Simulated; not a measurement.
Structures of Ti₃Ga: which is lowest?

Plane-wave DFT with scalar-relativistic PAW potentials, cutoff 500 eV, Γ-centred meshes chosen by cell and gap, Gaussian smearing with energies taken to zero width. Every cell was relaxed (cell and atoms) in a run of its own, within the symmetry of its start. Functional: r2SCAN.

Relaxed structures (starts from databases or built by putting these elements on another compound's sites):
A. Pm-3m, 4 atoms in the computed cell, a = 4.006 Å; sites (symmetry × multiplicity) Ti 4/mm.m × 3, Ga m-3m × 1; start: built
B. P6_3/mmc, 8 atoms in the computed cell, a = 5.683 Å, c = 4.621 Å; sites (symmetry × multiplicity) Ti mm2 × 6, Ga -6m2 × 2; start: database
C. Fm-3m, 4 atoms in the computed cell, a = 6.368 Å; sites (symmetry × multiplicity) Ti -43m × 8 + m-3m × 4, Ga m-3m × 4; start: built

Rank them by energy. Could pressure change the order?

| structure | group | E − E(lowest) (meV/atom) | V (Å³/atom) | gap on mesh (eV) |
| --- | --- | --- | --- | --- |
| B | P6_3/mmc | 0.0 | 16.16 | 0.00 |
| A | Pm-3m | 14.6 | 16.08 | 0.00 |
| C | Fm-3m | 172 | 16.14 | 0.00 |

B is lowest, 15 meV/atom under A. The two lowest differ in volume by under 3 %, too little for a first-order estimate of what pressure does to that pair (other pairs aren't weighed here); with rigid cells even 3 % in favour of the higher one would need about 5 GPa. Other structures may lie lower than all of these, and vibrations aren't counted.

Timing: 3 timed runs behind this (r2SCAN cell relaxation; inputs of 4 to 8 atoms) took 29 s to 3.9 min of wall time each, on one thread of AMD EPYC 7R43 (Zen 3) or Intel Xeon Platinum 8375C (Ice Lake). Launch command: `dft run input.yaml --threads 1 --pin off --max-ram 2560MiB --backend cpu --events-out ev --progress --plain --runs-dir out`. The hosts were shared with other jobs. The program was a development build.
